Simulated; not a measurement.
SrCu2As2:

```
Sr As Cu
1.0
    -2.09277    2.09277    5.41093
     2.09277   -2.09277    5.41093
     2.09277    2.09277   -5.41093
Sr As Cu
1 2 2
Direct
  0.00000 0.00000 0.00000
  0.37027 0.37027 0.00000
  0.62973 0.62973 0.00000
  0.75000 0.25000 0.50000
  0.25000 0.75000 0.50000
```

The cell is a database's computed one.

Program: an electronic-structure code. Alike in all runs: potentials or basis built-in PAW; cell as given.

Order these runs on this cell by their pressure, lowest first.
A. level BLYP; spin off; k mesh 9 × 9 × 9; cutoff (eV) 420; smearing fermi-dirac 0.05 eV; points for each segment of the path 14
B. level revPBE; spin off; k mesh 9 × 9 × 9; cutoff (eV) 420; smearing fermi-dirac 0.05 eV; points for each segment of the path 14
C. level PBE; spin off; k mesh 9 × 9 × 9; cutoff (eV) 420; smearing gaussian 0.012 eV
D. level r2SCAN; spin off; k mesh 9 × 9 × 9; cutoff (eV) 500; smearing fermi-dirac 0.05 eV; points for each segment of the path 14
E. level PBEsol; spin SOC, no magnetisation; k mesh 7 × 7 × 7; cutoff (eV) 420; smearing fermi-dirac 0.05 eV; points for each segment of the path 14

E (-2.2 GPa), D (0.1 GPa), C (2.0 GPa), B (3.9 GPa), A (6.9 GPa).

Caveats: the PAW data sets come from PBE, with cores solved anew for the run's functional, which leaves a small shift of forces and pressure (some runs).

Wall time of the runs with 5 atoms in the input: PBE single point, 5.8 s; BLYP band structure, 14 s; revPBE band structure, 17 s; r2SCAN band structure, 25 s; PBEsol band structure with spin-orbit coupling, 2.7 min. They ran on 2 threads of Intel Xeon Platinum 8488C (Sapphire Rapids). The times give a sense of scale, and aren't a controlled comparison. The hosts were shared, so the times are rough. The program was a development build.
